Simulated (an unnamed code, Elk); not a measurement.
## Where the states of ZnSe lie

```yaml
crystal:
  lattice:
    - [0.00000, 2.83380, 2.83380]
    - [2.83380, 0.00000, 2.83380]
    - [2.83380, 2.83380, 0.00000]
  atoms:
    - { symbol: Zn, position: [0.00000, 0.00000, 0.00000] }
    - { symbol: Se, position: [0.75000, 0.75000, 0.75000] }
```

The cell is COD entry 9008857, as deposited and not checked against the literature; nothing was relaxed.

These are results of Elk 11.2.3 with local patches, DFT, PBE, all-electron APW+lo, Dirac cores, scalar-relativistic bands, not measurements.

The runs use a Γ-centred 7×7×7 k mesh, Fermi–Dirac smearing of 0.0272 eV, R·Kmax = 8 on the mean sphere radius, lmax = 10, no spin polarisation; the unnamed code's LAPW agrees with Elk's plain run of this crystal within 0.15 eV in the gap (where the two part, Elk's levels and gaps are left out).

States per eV and cell, averaged over 0.6 eV, from -12.5 to 6.9 eV, with energies (bin centres) from the valence-band top; empty bins are left out. The partial columns, the largest 3 alone, are parts inside the muffin-tin spheres by angular momentum, or the part between the spheres (interstitial), summed over atoms of an element.

```csv
E (eV),total,Zn d,interstitial,Se p
-12.3,2.47,0.06,0.70,0.00
-11.8,0.02,0.00,0.01,0.00
-6.5,8.93,7.99,0.65,0.24
-6.0,8.36,7.73,0.46,0.10
-5.4,0.02,0.00,0.01,0.01
-4.8,1.31,0.12,0.60,0.32
-4.2,1.19,0.14,0.52,0.28
-3.7,0.43,0.06,0.18,0.10
-3.1,0.62,0.06,0.29,0.19
-2.5,1.48,0.10,0.71,0.51
-1.9,1.97,0.13,0.90,0.77
-1.3,1.95,0.14,0.83,0.83
-0.8,1.18,0.10,0.47,0.54
-0.2,0.24,0.02,0.09,0.12
2.1,0.02,0.00,0.01,0.00
2.7,0.17,0.00,0.08,0.02
3.3,0.84,0.01,0.44,0.10
3.9,1.70,0.04,0.95,0.20
4.4,1.18,0.03,0.67,0.16
5.0,0.79,0.02,0.48,0.10
5.6,1.52,0.04,0.97,0.19
6.2,0.93,0.02,0.60,0.09
6.8,1.45,0.03,0.94,0.11
```

**Question.** Which of the resolved shells contributes most in the top eV of the valence band?

**Answer.** Se p, with 47 % of all states there; Zn d follows with 8 %.

**Question.** Where is the centre of the filled Zn d states between -14 eV and the top of the filled states?

**Answer.** -6.10 eV from the valence-band top.

Wall time of the runs with 2 atoms in the input: unnamed code, 39 s. They ran on one thread (processor not recorded). The unnamed code was a development build.
